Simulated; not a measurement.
A calculation with the unnamed code. Plane-wave DFT: natural occupations of the f shells on orthogonalised atomic orbitals at the end of the run, rising, by spin; atoms or cell relaxed as the task says.

```
cell
1.0
     6.5871    0.0000    0.0000
     0.0000    6.5871    0.0000
     0.0000    0.0000    6.5871
Gd Nb O
3 3 12
Direct
  0.5141 0.8094 0.1673
  0.6989 0.9590 0.6135
  0.2553 0.3618 0.0496
  0.6699 0.3737 0.3285
  0.8273 0.5051 0.8577
  0.2219 0.8238 0.7626
  0.7125 0.3161 0.6773
  0.2207 0.7135 0.0660
  0.9156 0.3675 0.1063
  0.6852 0.0897 0.3189
  0.0987 0.5277 0.7512
  0.7434 0.6573 0.4174
  0.3872 0.8221 0.5390
  0.5823 0.4982 0.0408
  0.0420 0.0128 0.6690
  0.4000 0.3917 0.3520
  0.7763 0.7812 0.9006
  0.3758 0.0176 0.9110
```

Starting moments (μB): Gd number 1 7.51, Gd number 2 7.51, Gd number 3 7.51; others 0.

| quantity | value |
| --- | --- |
| cell charge | 0 e |
| spin | collinear |
| scf start | atoms |
| lower state search | off |
| functional | PBE |
| wave cutoff | 420 eV |
| k mesh | 1, 1, 1 |
| k shift | 0, 0, 0 mesh steps |
| gaussian smearing | 0.05 eV |
| task | relax cell and atoms |

Question: How are the f shells occupied at the end?

Answer: 

```
shell atom  shell element  shell spin  shell occupation 1 (e)  shell occupation 2 (e)  shell occupation 3 (e)  shell occupation 4 (e)  shell occupation 5 (e)  shell occupation 6 (e)  shell occupation 7 (e)
         1             Gd          up                       1                       1                       1                       1                       1                       1                       1
         1             Gd        down                    0.01                    0.01                    0.01                    0.02                    0.02                    0.03                    0.04
         2             Gd          up                       1                       1                       1                       1                       1                       1                       1
         2             Gd        down                    0.01                    0.01                    0.01                    0.02                    0.02                    0.03                    0.05
         3             Gd          up                       1                       1                       1                       1                       1                       1                       1
         3             Gd        down                       0                    0.01                    0.01                    0.02                    0.02                    0.03                    0.05
```

Caveats: Gd without a U keeps its half-filled shell, but its 4f levels lie too near the Fermi level; coarse k mesh; occupations loosely converged; open f or d shells may hold a state above the lowest.

Run times: of two timed runs behind this (PBE cell relaxation; inputs of 12 to 18 atoms), the shorter took 12 s of wall time and the longer 3 min, on 8 threads of Arm Neoverse V2. Launch command: `dft run input.yaml --threads 8 --pin off --max-ram 14336MiB --backend cpu --events-out ev --progress --plain --runs-dir out`. The hosts were shared, and the program was a development build.
